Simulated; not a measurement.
# TiAu under changes of volume

One of the cells (17.228 Å³/atom); the others are scaled copies at fixed shape and fractional positions:

```
CELL_PARAMETERS angstrom
3.25400 0.00000 0.00000
0.00000 3.25400 0.00000
0.00000 0.00000 3.25400
ATOMIC_POSITIONS crystal
Au 0.00000 0.00000 0.00000
Ti 0.50000 0.50000 0.50000
```

Measurements of this composition are mostly on another form, of space group No. 51.

| Item | Value |
| --- | --- |
| Program | unnamed code |
| Functional | PBEsol |
| Potentials or basis | built-in PAW |
| Cutoff | 420 eV (not typed: the program's choice for these potentials) |
| k mesh | 8 × 8 × 8 |
| Occupations | fermi-dirac, width 0.05 eV |
| Spin | no spin polarisation |

```csv
volume (Å³/atom),energy over the lowest point (meV/atom),pressure (GPa)
16.194,6.04,4.8
16.538,0.00,1.1
16.883,1.32,-2.1
17.228,9.18,-5.0
17.572,22.86,-7.5
17.917,41.69,-9.8
18.261,?,?
```

Task: What does the run at 18.261 Å³/atom give?

Result: Energy over the lowest point 65.08 meV/atom; pressure -11.8 GPa.

Worked out: A Birch-Murnaghan fit of order 3 (a polynomial in V^(-2/3)) to the other rows has its minimum at 16.64 Å³/atom with B0 = V·E''(V) = 159 GPa and B' = 4.8. It gives 65.05 meV/atom at 18.261 Å³/atom, against the run's 65.08, and -dE/dV = -11.9 GPa, against -11.8.

Energies are extrapolated to zero smearing.

Caveats: the PAW data sets come from PBE, with cores solved anew for the run's functional, which leaves a small shift of forces and pressure.

Timing: 7 timed runs behind this (PBEsol single point; inputs of 2 atoms) took 1.7 to 2.4 s of wall time each (median 1.8 s), on one thread of Intel Xeon at 2.3 GHz. Launch command: `dft run input.yaml --threads 1 --pin off --max-ram 3584MiB --backend cpu --events-out ev --progress --plain --runs-dir out`. The hosts were shared, and the program was a development build.
